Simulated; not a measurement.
## Mg2Ge: the effect of functional

The system is Mg2Ge.

```xyz
3
Lattice="0.0000 3.2101 3.2101 3.2101 0.0000 3.2101 3.2101 3.2101 0.0000" Properties=species:S:1:pos:R:3 pbc="T T T"
Ge    0.0000    0.0000    0.0000
Mg    4.8152    4.8152    4.8152
Mg    1.6051    1.6051    1.6051
```

The cell isn't the ideal one: volume scaled by 1.02.

Alike in all runs:

```yaml
Program: an electronic-structure code
Task: single point
Potentials_or_basis: built-in PAW
k_mesh: 7 × 7 × 7
Occupations: fermi-dirac, width 0.05 eV
Spin: no spin polarisation
```

```csv
functional,cutoff,gap on the mesh (eV),pressure (GPa)
r2SCAN,500 eV (not typed: the program's choice for these potentials),?,?
LDA,420 eV (not typed: the program's choice for these potentials),0.29,-3.2
PBEsol,420 eV (not typed: the program's choice for these potentials),0.24,-1.3
```

Question: What does the run with functional r2SCAN give?

Answer: gap on the mesh 0.59 eV; pressure -1.3 GPa.

Caveats: odd divisions of the mesh miss points on the zone boundary, where band edges often lie, so the gap on the mesh can be too wide; the PAW data sets come from PBE, with cores solved anew for the run's functional, which leaves a small shift of forces and pressure.

A k mesh can miss the band edges.

Wall times with 3 atoms in the input: LDA single point, 1.4 s; PBEsol single point, 1.5 s; r2SCAN single point, 4.4 s. They ran on 2 threads of Arm Neoverse N1. Launch command: `dft run input.yaml --threads 2 --pin off --max-ram 5632MiB --backend cpu --events-out ev --progress --plain --runs-dir out`. Each time covers all that its run computed. The hosts were shared, and the program was a development build.
